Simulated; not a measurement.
**Computed properties of CdS**

```
CELL_PARAMETERS angstrom
0.00000 2.75324 2.75324
2.75324 0.00000 2.75324
2.75324 2.75324 0.00000
ATOMIC_POSITIONS crystal
Cd 0.00000 0.00000 0.00000
S 0.50000 0.50000 0.50000
```

Atom numbers follow the list: Cd1, S2.

Conventional cell: a = 5.506 Å, b = 5.506 Å, c = 5.506 Å, α = 90.00°, β = 90.00°, γ = 90.00°. Cd (atom 1) has 6 S at 2.75 Å as nearest neighbours. Around S (atom 2) lie 6 Cd at 2.75 Å.

Structure from Materials Project entry mp-370 (possibly hypothetical), not relaxed further.

All numbers are computed: DFT, r2SCAN, all-electron LAPW, scalar-relativistic; DFT, r2SCAN, PAW with the program's default frozen-core files, scalar-relativistic.

For LAPW: a Γ-centred 9×9×9 k mesh, Fermi–Dirac smearing of 0.02 eV, basis error target 1 meV/atom, no spin polarisation. PAW takes a cutoff of 500 eV at this cell (files made with PBE, cores remade for this functional). The runs share mesh, smearing and spin set-up. Values come from LAPW unless marked.

* Bader charges (from the PAW run): Cd1 +1.03, S2 -1.03 e
* Band gap: 0.76 eV, indirect from L (0.5, 0.5, 0.5) to X (0.5, 0, 0.5)
* Volume per atom: 140.8 bohr³

(1) Pressure at this cell: what does the calculation give?

(2) Löwdin charges (with 0.16 e of the cell spilling out of the atomic basis, so their sizes and signs hang on that basis): what does the calculation give?

(3) Give the computed value. Smallest direct gap on the path.

Answers

(1) -22.3 kbar.

(2) Cd1 1.31, S2 -1.15 e.

(3) 2.18 eV.

Run times: of two timed runs behind this (inputs of 2 atoms), the shorter took 16 s of wall time and the longer 20 s, on one thread (processor not recorded). The program was a development build.
